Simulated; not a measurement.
# SnTe (Pm-3m): notebook

Aim: see how the results for SnTe move with the level of theory and the settings. Levels: PBEsol+D3(BJ), PBEsol+D4, RPBE+D3(BJ). Tasks: relaxation of cell and atoms.

Program: an electronic-structure code. These are calculated values, not measurements. Logs are shortened: lines on timing, memory, paths and dates and some standing lists are left out, and cuts for length are marked.

## Step 1: The crystal as given

Symmetry: Pm-3m, No. 221, cubic system. Conventional cell: a = 3.905 Å, b = 3.905 Å, c = 3.905 Å, α = 90.00°, β = 90.00°, γ = 90.00°. Te (site symmetry m-3m) has 8 Sn at 3.38 Å as nearest neighbours. Sn (site symmetry m-3m) has 8 Te at 3.38 Å as nearest neighbours.

Measurements of this composition are mostly on another form, of space group No. 225.

## Step 2: Relaxation of cell and atoms, PBEsol+D3(BJ)

Input file input.yaml:

```yaml
crystal:
  lattice:
    - [3.9047, 0.0, 0.0]
    - [0.0, 3.9047, 0.0]
    - [0.0, 0.0, 3.9047]
  atoms:
    - { symbol: Te, position: [0.5, 0.5, 0.5] }
    - { symbol: Sn, position: [0.0, 0.0, 0.0] }
hamiltonian:
  xc: pbesol
  pseudopotentials: { kind: paw }
  dispersion: d3bj
kpoints:
  mp_grid: { grid: [7, 7, 7] }
scf:
  occupations: { method: fermi_dirac, width: 0.05 }
output:
  forces: true
  stress: true
  eigenvalues: true
  write_density: true
  write_potential: true
  elf: true
  volumetric_format: npy
relax:
  f_tol: 0.01
  max_steps: 40
  cell: { stress_tol: 0.05 }
```

Potentials or basis: built-in PAW.

Launch:

```bash
dft run input.yaml --threads 2 --pin off --max-ram 5632MiB --backend cpu --events-out ev --progress --plain --runs-dir out
```

The log of the run:

```text
Warning: RAYON_NUM_THREADS=2 ignored (pool sized by the plan → 2); use --threads N
Engine: dft, aarch64-unknown-linux-gnu
Pseudopotentials: kind: paw
Pseudopotential: Te, paw, valence charge 16, recommended cutoff 420 eV (normal), Te.paw
Pseudopotential: Sn, paw, valence charge 14, recommended cutoff 420 eV (normal), Sn.paw
Functional definition: PBEsol
  exchange = pbesol_x
  correlation = pbesol_c
Crystal: 2 atoms, lattice volume = 59.534 Å³
Basis set: ecut = 420 eV, 1189 PW (Γ), exchange–correlation on 54×54×54 points (8 copies of the dense FFT grid, shifted against one another)
Bands: 19, of which v1, the nominal top of the filled ones, is band 15 counted from 1 (14 counted from 0)
Symmetry: 48 space group operations
Space group: Pm-3m (ITA 221), of the structure as read, at distance tolerance 3.9e-5 Å
k-points: 20 of 343
Non-local potential: Te, projectors of the file, l = 0: 2, l = 1: 2, l = 2: 2, l = 3: 2
Non-local potential: Sn, projectors of the file, l = 0: 2, l = 1: 2, l = 2: 2, l = 3: 2
PAW form: soft (Blöchl's): semilocal exchange-correlation on the pseudo side does not see the compensation charge
PAW frozen core: Te, regenerated for the run's functional, and the local potential with it (the file was generated under x = pbe(κ = 0.804, μ = 0.2195149727645171), c = pbe(β = 0.06672455060314922))
PAW frozen core: Sn, regenerated for the run's functional, and the local potential with it (the file was generated under x = pbe(κ = 0.804, μ = 0.2195149727645171), c = pbe(β = 0.06672455060314922))
PAW one-centre angular grid: Te, 590 points (default); XC on 64 Gauss nodes
PAW one-centre angular grid: Sn, 590 points (default); XC on 64 Gauss nodes
Initial density: superposition of atomic densities (neutral atoms: chi_scale 0, normalization atom), corrected by the library's trained network
Initial wavefunctions: pseudopotential atomic-orbital guess
Functional: x = pbesol(κ = 0.804, μ = 0.12345679012345678), c = pbesol(β = 0.046)
SCF iter   1: F=—  HF=-12852.228594 eV  |F-HF|=—  |Δ(HF+E_count)|=         —  Δρ=4.85e-3  dr2=3.36e-2  ethr=1.77e-3  ⟨swp⟩=6.3  Hψ=1965  notcnv=0
preconditioner: auto → Kerker (q_TF=auto, 2.434 Å⁻¹)  [metal: Δε(μ)=0.080 eV  Ē_g=16.744 eV  σ=0.050 eV  W_gap=0.38  n_scr=18 (ndim 8)  ℏωp=21.5 eV  f_vac=0.000  D(μ)=1.92/eV (n_scr^D=18)]
SCF iter   2: F=—  HF=-12852.220474 eV  |F-HF|=—  |Δ(HF+E_count)|=   8.12e-3  Δρ=2.54e-3  dr2=8.90e-3  ethr=1.12e-4  ⟨swp⟩=1.9  Hψ=573  notcnv=0
SCF iter   3: F=—  HF=-12852.218637 eV  |F-HF|=—  |Δ(HF+E_count)|=   1.84e-3  Δρ=4.29e-4  dr2=8.92e-5  ethr=2.97e-5  ⟨swp⟩=2.4  Hψ=554  notcnv=0
SCF iter   4: F=—  HF=-12852.218647 eV  |F-HF|=—  |Δ(HF+E_count)|=   9.67e-6  Δρ=3.06e-4  dr2=9.00e-5  ethr=2.97e-7  ⟨swp⟩=2.0  Hψ=684  notcnv=0
SCF iter   5: F=—  HF=-12852.218622 eV  |F-HF|=—  |Δ(HF+E_count)|=   2.47e-5  Δρ=1.36e-4  dr2=1.78e-5  ethr=2.97e-7  ⟨swp⟩=2.1  Hψ=685  notcnv=0
SCF iter   6: F=—  HF=-12852.218613 eV  |F-HF|=—  |Δ(HF+E_count)|=   8.86e-6  Δρ=2.36e-5  dr2=5.50e-7  ethr=5.94e-8  ⟨swp⟩=2.0  Hψ=674  notcnv=0
SCF iter   7: F=-12852.218613 eV  HF=-12852.218613 eV  |F-HF|=3.08e-9  |Δ(HF+E_count)|=   2.29e-7  Δρ=2.52e-6  dr2=4.93e-9  ethr=3.33e-10  ⟨swp⟩=11.2  Hψ=3070  notcnv=0
WARN: dispersion: an atom stands within reach of a switch of its C6 between two reference coordination numbers of its element: through that C6 alone, e_disp changes by 0.025 eV or more while the distances to its neighbours run over a stretch of 0.05 Å that contains this geometry (sites counted from 0 in the run's list of atoms or, in a supercell that it derives, in that cell's: here a list of 2) — site 1 (Sn): coordination number 4.047 (about 3.50 to 4.60 with every neighbour 0.05 Å farther or nearer), switch near 3.419 between the references 3.912 (weight 0.99) and 2.926 (weight 0.01), e_disp changing by some 0.03 eV. This is how the published method behaves, and the energy and the forces stay consistent. Where you compare this geometry's total energy with another's, compare their components.e_disp too, and, where the geometries are yours to choose, keep both on one side of the switch, which a site's coordination number tells: a relaxation that ends in reach of it can search the other side under relax.adjacent_minimum: search, except where no move that the cell, the constraints and the symmetry allow carries the atom there
SCF 1 converged in 7 iterations: F = -12852.218613 eV  dr2 = 4.93e-9
relax step   1: F+E_penalty+E_count = -12852.21861282 eV  Δ(F+E_penalty+E_count) = +0.000e0 eV  max|allowed force component| = 1.880e-29 eV/Å  Δτ_max = 0.0000 Å  P = -5.958 GPa  Ω = 59.534 Å³  (7 SCF iters, dr2 threshold 1.00e-7 eV, accepted)
Crystal: 2 atoms, lattice volume = 51.365 Å³
Basis set: ecut = 420 eV, 1021 PW (Γ), exchange–correlation on 54×54×54 points (8 copies of the dense FFT grid, shifted against one another)
Initial density: handed on by an earlier stage of this run
Initial wavefunctions: those handed on with the density
iter 1 solved again at ethr=5.29e-5 eV; its pass at ethr=3.10e-3 eV (dr2=1.59e-2 eV) is discarded
SCF iter   1: F=—  HF=-12852.403973 eV  |F-HF|=—  |Δ(HF+E_count)|=         —  Δρ=3.81e-3  dr2=1.60e-2  ethr=5.29e-5  ⟨swp⟩=1.6  Hψ=2564  notcnv=0
preconditioner: auto → Resta (q_TF=auto, 2.494 Å⁻¹)  ε∞=2.8  [insulator: Δε(μ)=0.127 eV  Ē_g=17.307 eV  σ=0.050 eV  W_gap=0.54  n_scr=18 (ndim 8)  ℏωp=23.2 eV  f_vac=0.000  D(μ)=0.97/eV (n_scr^D=6)  ε∞_Penn≈2.8]
SCF iter   2: F=—  HF=-12852.399979 eV  |F-HF|=—  |Δ(HF+E_count)|=   3.99e-3  Δρ=1.65e-3  dr2=2.12e-3  ethr=5.29e-5  ⟨swp⟩=2.0  Hψ=490  notcnv=0
SCF iter   3: F=—  HF=-12852.399639 eV  |F-HF|=—  |Δ(HF+E_count)|=   3.40e-4  Δρ=4.72e-4  dr2=8.11e-5  ethr=7.05e-6  ⟨swp⟩=2.0  Hψ=460  notcnv=0
SCF iter   4: F=—  HF=-12852.399649 eV  |F-HF|=—  |Δ(HF+E_count)|=   9.69e-6  Δρ=7.21e-5  dr2=2.55e-6  ethr=2.70e-7  ⟨swp⟩=1.4  Hψ=456  notcnv=0
SCF iter   5: F=-12852.399649 eV  HF=-12852.399649 eV  |F-HF|=1.18e-9  |Δ(HF+E_count)|=   4.41e-7  Δρ=1.04e-5  dr2=4.27e-8  ethr=6.67e-10  ⟨swp⟩=11.4  Hψ=3035  notcnv=0
SCF 2 converged in 5 iterations: F = -12852.399649 eV  dr2 = 4.27e-8
[... 17 lines left out ...]
Basis set: ecut = 420 eV, 1021 PW (Γ), exchange–correlation on 50×50×50 points (8 copies of the dense FFT grid, shifted against one another)
Initial wavefunctions: pseudopotential atomic-orbital guess (no wavefunctions were taken with the density)
iter 1 solved again at ethr=2.56e-7 eV; its pass at ethr=3.10e-3 eV (dr2=7.68e-5 eV) is discarded
SCF iter   1: F=—  HF=-12852.398405 eV  |F-HF|=—  |Δ(HF+E_count)|=         —  Δρ=1.34e-4  dr2=1.31e-6  ethr=2.56e-7  ⟨swp⟩=3.2  Hψ=2996  notcnv=0
SCF iter   2: F=—  HF=-12852.398419 eV  |F-HF|=—  |Δ(HF+E_count)|=   1.45e-5  Δρ=6.63e-5  dr2=3.31e-7  ethr=4.37e-9  ⟨swp⟩=2.0  Hψ=678  notcnv=0
SCF iter   3: F=—  HF=-12852.398420 eV  |F-HF|=—  |Δ(HF+E_count)|=   4.37e-7  Δρ=1.34e-5  dr2=2.02e-8  ethr=1.10e-9  ⟨swp⟩=2.0  Hψ=668  notcnv=0
SCF iter   4: F=—  HF=-12852.398420 eV  |F-HF|=—  |Δ(HF+E_count)|=   1.81e-8  Δρ=9.10e-7  dr2=2.59e-10  ethr=6.73e-11  ⟨swp⟩=2.0  Hψ=476  notcnv=0
SCF iter   5: F=—  HF=-12852.398420 eV  |F-HF|=—  |Δ(HF+E_count)|=  2.91e-11  Δρ=1.78e-7  dr2=2.89e-11  ethr=1.00e-12  ⟨swp⟩=7.4  Hψ=1948  notcnv=0
SCF iter   6: F=-12852.398420 eV  HF=-12852.398420 eV  |F-HF|=1.82e-12  |Δ(HF+E_count)|=  1.64e-11  Δρ=4.19e-8  dr2=9.68e-13  ethr=1.00e-12  ⟨swp⟩=6.0  Hψ=1634  notcnv=0
SCF 5 converged in 6 iterations: F = -12852.398420 eV  dr2 = 9.68e-13
relax step   5: F+E_penalty+E_count = -12852.39841969 eV  Δ(F+E_penalty+E_count) = +1.449e-3 eV  max|allowed force component| = 3.464e-30 eV/Å  Δτ_max = 0.0000 Å  P = -0.011 GPa  Ω = 51.628 Å³  stress off target by 1.09e-2 GPa  SCF on the basis re-selected at this cell (its energy is not comparable with the rows above)  (6 SCF iters)
basis re-selected at this cell: Δ(F+E_penalty+E_count) = +1.449e-3 eV, ΔP = -0.009 GPa vs the last step (what re-selecting the basis moved, of the pressure what is left beyond the Pulay correction that the steps carried, after the strain that the cell walked since its last selection, with what the two solves' SCF thresholds leave and, on support functions, any second-order correction that the steps lacked; it is no measure of the basis error at this ecutwfc). The dense FFT grid was sized anew with the basis: this SCF ran on 25×25×25 points, the steps before it on 27×27×27, so part of this shift can come from that change (see relax.cell in the input reference). This SCF's stress stands 1.09e-2 GPa from its target on what of the cell is left free (relax.cell.stress_tol is 5.00e-2 GPa) and its largest allowed force component is 3.46e-30 eV/Å (relax.f_tol is 1.00e-2 eV/Å): within both
SCF converged after 6 iterations
Free energy (F): -12852.398420 eV
Harris-Foulkes:  -12852.398420 eV  (|F-HF|=1.82e-12)
Internal energy: -12852.391435 eV  (E = F + TS)
E sigma→0 (E₀):  -12852.394927 eV
Entropy (-TS):   -0.006985 eV (-3.492 meV/atom)
Fermi energy:    12.050828 eV
--- Per-component energies (eV) ---
  E_band       = -274.367329
  E_kinetic    = 369.192084
  E_local      = -1741.769044  (includes V_loc(G=0)·N_el)
  E_nonlocal   = -338.765539
  E_hartree    = 1185.775959
  E_xc         = -504.690763
  E_vxc        = -203.543690  (∫ρ·V_xc dr)
  E_paw        = -8647.457665  (= ΣΔE_a)
  E_vpaw       = -731.032874  (= ΣTr[D̂ρ^β])
  E_aug_tail   = -0.000151  (compensation charges beyond the density's cutoff)
  E_ewald      = -3174.391696
  E_disp       = -0.944275  (pairwise vdW)
  E_core_change = 0.659655  (= ΣΔE_core)
  E_smearing   = -0.006985  (= −TS)
  E_closure    = 0.000000  (closes the sum)
  Σ components = -12852.398420   (vs F -12852.398420, Δ=0.00e0)
--- Forces (eV/Å), atoms counted from 1 ---
  atom   1  Te     0.00000000    -0.00000000     0.00000000
  atom   2  Sn    -0.00000000     0.00000000     0.00000000
  max |Σ_I F_I| component: 6.75e-30 eV/Å
--- Stress (GPa, compression-positive) ---
       -0.010863      -0.000000       0.000000
       -0.000000      -0.010863       0.000000
        0.000000       0.000000      -0.010863
  P = ⅓ Tr σ = -0.0109 GPa (-0.109 kbar)
--- Band table (eV; the first three rows and the last of 20) ---
  k-point 0: bands = ["-24.8124", "-24.8124", "-24.8027", "-24.8027", "-24.8027", "-9.4370", "-9.4370", "-9.3779", "-9.3779", "-9.3779", "-1.3684", "7.1853", "9.9417", "9.9417", "9.9417", "15.2837", "15.2837", "18.3861", "18.3861"]
  k-point 1: bands = ["-24.8123", "-24.8104", "-24.8032", "-24.8032", "-24.8027", "-9.4365", "-9.4265", "-9.3818", "-9.3818", "-9.3777", "-1.1766", "6.3166", "10.1307", "10.1608", "10.1608", "15.4677", "16.3557", "17.5321", "17.6220"]
  k-point 2: bands = ["-24.8122", "-24.8061", "-24.8043", "-24.8043", "-24.8026", "-9.4354", "-9.4030", "-9.3904", "-9.3904", "-9.3773", "-0.6383", "4.6548", "10.7401", "10.7778", "10.7778", "15.1172", "16.0101", "16.0101", "16.0150"]
  k-point 19: bands = ["-24.8076", "-24.8076", "-24.8076", "-24.7973", "-24.7973", "-9.4187", "-9.4179", "-9.4179", "-9.3519", "-9.3519", "1.8535", "6.4826", "8.3328", "8.3854", "8.3854", "10.7378", "10.7378", "11.7531", "25.5677"]
--- Relaxed structure (4 steps of the walk, 4 accepted, 1 SCFs on fresh bases) ---
  F+E_penalty+E_count = -12852.39841969 eV   max|allowed force component| = 3.464e-30 eV/Å   (the final SCF, on the basis selected at the relaxed cell)
  cell:  # Å, volume = 51.6280 Å³
    - [3.7235904393001387, -1.444447458290427e-34, 1.2839532962581572e-34]
    - [-8.024708101613485e-35, 3.7235904393001387, -2.728400754548584e-34]
    - [6.419766481290786e-35, -2.728400754548584e-34, 3.7235904393001387]
  atoms:
    - { symbol: Te, position: [0.5, 0.5, 0.5] }
    - { symbol: Sn, position: [1.6441126030921421e-35, 4.1102815077288363e-35, 0.0] }
```

Run time: 4.3 s. Hardware: 2 threads of Arm Neoverse V2, shared host; peak memory 0.34 GiB.

Results:

* Free energy: -12852.3984 eV
* Relaxed volume: 25.81 Å³/atom
* Relaxed cell: a = 3.724 Å, b = 3.724 Å, c = 3.724 Å, α = 90.00°, β = 90.00°, γ = 90.00°
* Space group after relaxing (to 0.05 Å): Pm-3m (No. 221)
* Energy gained by relaxing: 89.9 meV/atom
* Ionic steps: 5
* Pressure after relaxing: 0.0 GPa
* Band gap on the k mesh: none (metal or under the smearing width)

The path:
```
step  energy change (eV)  largest force (eV/Å)  volume (Å³)
   1              0.0000                0.0000        59.53
   2             -0.1810                0.0000        51.36
   3             -0.1812                0.0000        51.75
   4             -0.1813                0.0000        51.63
   5             -0.1798                0.0000        51.63
```

Final structure:
```
Te Sn
1.0
     3.72359    0.00000    0.00000
     0.00000    3.72359    0.00000
     0.00000    0.00000    3.72359
Te Sn
1 1
Direct
  0.50000 0.50000 0.50000
  0.00000 0.00000 0.00000
```

Levels at points of the mesh, in eV from the Fermi level:
| k point | band 13 | band 14 | band 15 | band 16 | band 17 | band 18 |
| --- | --- | --- | --- | --- | --- | --- |
| (0.00, 0.00, 0.00) | -2.11 | -2.11 | -2.11 | 3.23 | 3.23 | 6.34 |

Caveat: the plane-wave basis is chosen anew once the cell has moved, so the energies of steps on either side of that aren't comparable; pairwise dispersion overbinds metals, which lowers pressure and volume; the PAW data sets come from PBE, with cores solved anew for the run's functional, which leaves a small shift of forces and pressure. The run has no spin-orbit coupling, so splittings on Te are missing.

## Step 3: Relaxation of cell and atoms, PBEsol+D4

input.yaml, as its differences from that of step 2:

```diff
@@ -11,3 +11,3 @@
   pseudopotentials: { kind: paw }
-  dispersion: d3bj
+  dispersion: d4
 kpoints:
@@ -20,6 +20,2 @@
   eigenvalues: true
-  write_density: true
-  write_potential: true
-  elf: true
-  volumetric_format: npy
 relax:
```

Potentials or basis: built-in PAW.

Launch:

```bash
dft run input.yaml --threads 2 --pin off --max-ram 5632MiB --backend cpu --events-out ev --progress --plain --runs-dir out
```

It took 4 s on 2 threads of Arm Neoverse V2, shared host; peak memory 0.33 GiB.

Results (log left out):

```yaml
Free_energy: -12852.0657 eV
Relaxed_volume: 26.30 Å³/atom
Relaxed_cell: a = 3.747 Å, b = 3.747 Å, c = 3.747 Å, α = 90.00°, β = 90.00°, γ = 90.00°
Space_group_after_relaxing_to_0.05_Å: Pm-3m (No. 221)
Energy_gained_by_relaxing: 64.0 meV/atom
Ionic_steps: 5
Pressure_after_relaxing: 0.0 GPa
Band_gap_on_the_k_mesh: none (metal or under the smearing width)
```

The path:
```
step  energy change (eV)  largest force (eV/Å)  volume (Å³)
   1              0.0000                0.0000        59.53
   2             -0.1258                0.0000        53.62
   3             -0.1272                0.0000        51.85
   4             -0.1294                0.0000        52.61
   5             -0.1281                0.0000        52.61
```

Final structure:
```yaml
crystal:
  lattice:
    - [3.74703, 0.00000, 0.00000]
    - [0.00000, 3.74703, 0.00000]
    - [0.00000, 0.00000, 3.74703]
  atoms:
    - { symbol: Te, position: [0.50000, 0.50000, 0.50000] }
    - { symbol: Sn, position: [0.00000, 0.00000, 0.00000] }
```

Levels at points of the mesh, in eV from the Fermi level:
```tsv
k point	band 11	band 12	band 13	band 14	band 15	band 16	band 17	band 18	band 19
(0.00, 0.00, 0.00)	-13.25	-4.92	-2.04	-2.04	-2.04	3.29	3.29	6.21	6.21
```

Caveat: the plane-wave basis is chosen anew once the cell has moved, so the energies of steps on either side of that aren't comparable; pairwise dispersion overbinds metals, which lowers pressure and volume; the PAW data sets come from PBE, with cores solved anew for the run's functional, which leaves a small shift of forces and pressure. The run has no spin-orbit coupling, so splittings on Te are missing.

## Step 4: Relaxation of cell and atoms, RPBE+D3(BJ)

input.yaml, as its differences from that of step 3:

```diff
@@ -9,5 +9,5 @@
 hamiltonian:
-  xc: pbesol
+  xc: rpbe
   pseudopotentials: { kind: paw }
-  dispersion: d4
+  dispersion: d3bj
 kpoints:
```

Launch:

```bash
dft run input.yaml --threads 2 --pin off --max-ram 5632MiB --backend cpu --events-out ev --progress --plain --runs-dir out
```

It took 4.5 s on 2 threads of Arm Neoverse V2, shared host; peak memory 0.33 GiB.

Results (log left out):

```
Free energy                            : -13026.8379 eV
Relaxed volume                         : 20.91 Å³/atom
Relaxed cell                           : a = 3.471 Å, b = 3.471 Å, c = 3.471 Å, α = 90.00°, β = 90.00°, γ = 90.00°
Space group after relaxing (to 0.05 Å) : Pm-3m (No. 221)
Energy gained by relaxing              : 708.8 meV/atom
Ionic steps                            : 6
Pressure after relaxing                : 0.0 GPa
Band gap on the k mesh                 : none (metal or under the smearing width)
```

Step by step:
```
step  energy change (eV)  largest force (eV/Å)  volume (Å³)
   1              0.0000                0.0000        59.53
   2             -0.8717                0.0000        51.24
   3             -1.3886                0.0000        43.76
   4             -1.4117                0.0000        40.84
   5             -1.4207                0.0000        41.83
   6             -1.4177                0.0000        41.83
```

Final structure:
```
Te Sn
1.0
     3.47121    0.00000    0.00000
     0.00000    3.47121    0.00000
     0.00000    0.00000    3.47121
Te Sn
1 1
Direct
  0.50000 0.50000 0.50000
  0.00000 0.00000 0.00000
```

Levels at points of the mesh, in eV from the Fermi level:
| k point | band 13 | band 14 | band 15 | band 16 | band 17 | band 18 |
| --- | --- | --- | --- | --- | --- | --- |
| (0.00, 0.00, 0.00) | -2.81 | -2.81 | -2.81 | 2.59 | 2.59 | 8.12 |

Caveat: the volume moved by over 15 %; the plane-wave basis is chosen anew once the cell has moved, so the energies of steps on either side of that aren't comparable; pairwise dispersion overbinds metals, which lowers pressure and volume; the PAW data sets come from PBE, with cores solved anew for the run's functional, which leaves a small shift of forces and pressure.

## Step 5: Summary

| level | gap on the mesh (eV) | pressure (GPa) | relaxed volume (Å³/atom) |
| --- | --- | --- | --- |
| PBEsol+D3(BJ) | none | 0.0 | 25.81 |
| PBEsol+D4 | none | 0.0 | 26.30 |
| RPBE+D3(BJ) | none | 0.0 | 20.91 |

Alike in all rows: task relaxation of cell and atoms; potentials or basis built-in PAW; no spin polarisation; cell relaxed; k mesh 7 × 7 × 7; cutoff (eV) 420; smearing fermi-dirac 0.05 eV.

Caveats: the plane-wave basis is chosen anew once the cell has moved, so the energies of steps on either side of that aren't comparable; pairwise dispersion overbinds metals, which lowers pressure and volume; the PAW data sets come from PBE, with cores solved anew for the run's functional, which leaves a small shift of forces and pressure; the volume moved by over 15 % (some runs).

Total energies depend on the potentials used, so only differences within one code and one set of settings carry meaning.
